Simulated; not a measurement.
# SCF settings and convergence: MnO

MnO is taken as a measured crystal structure (space group Fm-3m), 2 atoms in the cell. Source: COD entry 1514118; the sample's temperature and pressure aren't taken into account, and it need not be the stable phase.

```
Mn O
1.0
     0.00000    2.22150    2.22150
     2.22150    0.00000    2.22150
     2.22150    2.22150    0.00000
Mn O
1 1
Direct
  0.00000 0.00000 0.00000
  0.50000 0.50000 0.50000
```

Numbers behind element symbols give the atom's place in this list.

The calculation used DFT, PBE+U, PAW, plane waves, scalar-relativistic.

- Hubbard term (Dudarev form): U − J = 3.9 eV on Mn d, on Löwdin-orthonormalised all-electron atomic orbitals
- Plane-wave cutoff: 420 eV
- k-point mesh: 8×8×8 (Γ-centred)
- Occupations: Gaussian smearing, 0.05 eV
- Spin: collinear, starting moments Mn1 4.50 μB

Moments by site are taken inside atomic spheres; the rest lies between them.

The starting density is a sum of atomic densities. β is the mixing step of the charge; the magnetisation has a step of its own, which the program sets unless it is named.

A static U favours moments and orbital order; the result depends on U and need not be the measured state. With one magnetic atom in the cell its copies can only be parallel; orders in a larger cell may lie lower. Only one magnetic start was run, with no search, so the state need not be the lowest.

Launched as:
```sh
dft run input.yaml --threads 2 --pin off --max-ram 5120MiB --backend cpu --events-out ev --progress --plain --runs-dir out
```

Machine: 2 threads of Intel(R) Xeon(R) Processor @ 2.50GHz (Skylake/Cascade Lake) (shared host).

Each row changes the named settings. The search for lower states is off throughout, and rows that name a mixer don't switch to direct minimisation unless they say so. “A, then B” is a new run with the settings A changed by B. Counts include iterations that the program adds to test a close or to solve more bands, and some failed runs stop two short of their limit.

```csv
settings,iteration limit,outcome,wall time (s),result against the default run
default SCF settings,default,converged in 8 iterations,5,reference
"Broyden, β 0.3, history 4, no preconditioner",100,converged in 11 iterations,5.3,the same free energy
mesh with a zero,default,input refused,0.24,invalid value for `kpoints.mp_grid.grid`: each dimension must be in 1..=255
"Fermi–Dirac smearing, width 0.3 eV",100,converged in 9 iterations,5.3,"free energy shifted by -3.5 meV/atom, zero-width estimate shifted by +2.5 meV/atom"
"Broyden, β 0.4, magnetisation mixing 0.4",100,converged in 9 iterations,5.6,the same free energy
"Broyden, β 0.4, magnetisation mixing 1.6",100,converged in 10 iterations,5.5,the same free energy
"linear mixing, β 0.05, no preconditioner",100,not converged after 100 iterations,17,slow
"linear mixing, β 0.05, no preconditioner, then iteration limit raised to 200",200,converged in 156 iterations,28,the same free energy
"linear mixing, β 0.05, no preconditioner, then Kerker preconditioner added",100,not converged after 100 iterations,18,slow
"linear mixing, β 0.05, no preconditioner, then β raised to 0.5",100,not converged after 100 iterations,21,slow
"linear mixing, β 0.05, no preconditioner, then a switch to direct minimisation allowed after 20 iterations, with a limit of 100",100,converged in 28 iterations,14,the same free energy
"Fermi–Dirac width 0.001 eV, no switch to direct minimisation",100,converged in 10 iterations,5.2,"free energy unchanged, zero-width estimate unchanged"
density-residual threshold 1e-3 eV,default,converged in 7 iterations,5,"the same free energy, the program's other tests kept it going past the loose threshold"
k-point mesh 4x4x4,100,converged in 9 iterations,3.3,free energy shifted by +8.8 meV/atom
"linear mixing, β 0.7, Kerker",100,not converged after 100 iterations,28,cycles
"linear mixing, β 0.7, Kerker, then preconditioner removed",100,not converged after 100 iterations,45,cycles
"linear mixing, β 0.7, Kerker, then a switch to direct minimisation allowed after 20 iterations, with a limit of 100",100,converged in 28 iterations,15,the same free energy
"linear mixing, β 0.7, Kerker, then iteration limit raised to 200",200,not converged after 200 iterations,49,wanders
"linear mixing, β 0.7, Kerker, then mixing history raised to 8",100,converged in 13 iterations,5.2,the same free energy
```

With the default settings (MSR1 mixing, preconditioner none) the run converges, spin-polarised, site moments Mn1 4.28 μB, total 5.00 μB per cell, a gap of 0.13 eV on the k-mesh. At the default threshold and band count the same state takes 8 iterations at best (“default SCF settings”) and 156 at worst (“linear mixing, β 0.05, no preconditioner, then iteration limit raised to 200”). 7 of 19 runs gave no result.
